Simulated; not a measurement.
# CaF2: equation of state with PBEsol

The system is CaF2.

```xyz
6
Lattice="3.5325 0.0000 0.0000 0.0000 4.1674 0.0000 0.0000 0.0000 5.9778" Properties=species:S:1:pos:R:3 pbc="T T T"
Ca    0.0000    3.5633    1.2070
Ca    0.0000    0.6041    4.1959
F     1.7663    3.7939    2.8698
F     0.0000    1.5287    2.0982
F     0.0000    2.6387    5.0871
F     1.7663    0.3735    5.8587
```

The cell comes from a database or a generator and needn't be the stable form of this composition.

| Quantity | Value |
| --- | --- |
| Program | unnamed code |
| Task | equation of state |
| Functional | PBEsol |
| Potentials or basis | all-electron LAPW, scalar-relativistic |
| Basis error allowed | 0.001 eV/atom |
| k mesh | 8 × 7 × 5 |
| Occupations | fermi-dirac, width 0.05 eV |
| Spin | no spin polarisation |

```yaml
Equilibrium_volume: 13.95 Å³/atom
Bulk_modulus_at_fixed_shape_and_positions: 80 GPa
Pressure_derivative_of_the_bulk_modulus: 4.6
```

Energy against volume, from the lowest point:
```tsv
volume (Å³/atom)	energy (meV/atom)
13.787	0.19
14.080	0.00
14.374	2.74
14.667	8.08
14.960	15.73
15.254	25.45
15.547	37.01
```

All runs of the series together: 3.7 min on 4 threads of Arm Neoverse V2, on a shared host.

Caveat: the cell was scaled at fixed shape and fractional positions, which overstates the stiffness of a crystal with free parameters, most of all of layers and chains.
